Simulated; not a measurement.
## BaPbO3, one structure, two calculations

Cell: a structure deposited in the COD, its atoms then relaxed with PBE in this cell.

Space group Imma (No. 74); a = 6.0070, b = 8.4760, c = 6.0630 Å.

```
site  Wyckoff  site symmetry       x       y       z
  Ba       4e            mm2  0.5000  0.7500  0.4938
  Pb       4b          2/m..  0.0000  0.0000  0.5000
  O5       8g            .2.  0.2500  0.9574  0.2500
  O9       4e            mm2  0.0000  0.2500  0.4253
```

One atom of each set is listed; the run and its k-mesh use a cell of 10 atoms with edges of 6.01, 6.01, 6.01 Å.

First run. The numbers come from a DFT calculation (PBE, plane waves and PAW, scalar-relativistic, 420 eV cutoff, Γ-centred 7×7×7 k-points, Fermi–Dirac smearing 0.02 eV).

| site | V_zz (10²¹ V/m²) | η |
| --- | --- | --- |
| Ba | -6.86 | 0.65 |
| Pb | -2.43 | 0.31 |
| O5 | 12.27 | 0.11 |
| O9 | 12.04 | 0.10 |

Second run. The same atoms and settings, except that the functional is r2SCAN and the cutoff is 500 eV.

Question: Given the first result, estimate the second.

Answer: 

| site | V_zz | η | change of V_zz |
| --- | --- | --- | --- |
| Ba | -7.22 | 0.65 | -0.36 |
| Pb | -2.43 | 0.38 | 0.00 |
| O5 | 12.49 | 0.11 | +0.22 |
| O9 | 12.31 | 0.08 | +0.27 |

The largest change of V_zz is on Ba, from -6.86 to -7.22. In per cent, |V_zz| changes by +5 on Ba, 0 on Pb, +2 on O (all sites that start above 0.5).

Spin–orbit coupling is left out, which by the program's warning shifts gradients at and beside heavy atoms such as Pb by some per cent, and by up to a factor of two.
For the first run: At this cell the PBE pressure is 7 GPa, so with PBE the cell would grow if it were relaxed. With a gap of 0.3 eV on this mesh, the gradients can still move by some per cent as the k-mesh gets denser.
For the second run: With a gap of 0.4 eV on this mesh, the gradients can still move by some per cent as the k-mesh gets denser.

Cost: of two timed runs behind this (inputs of 10 atoms), the shorter needed 16 s of wall time and the longer 29 s, on 4 threads of Intel Xeon 6975P-C (Granite Rapids). Launch command: `dft run input.yaml --threads 4 --pin off --max-ram 8192MiB --backend cpu --events-out ev --progress --plain --runs-dir out`. The hosts were shared with other jobs. The program was a development build.
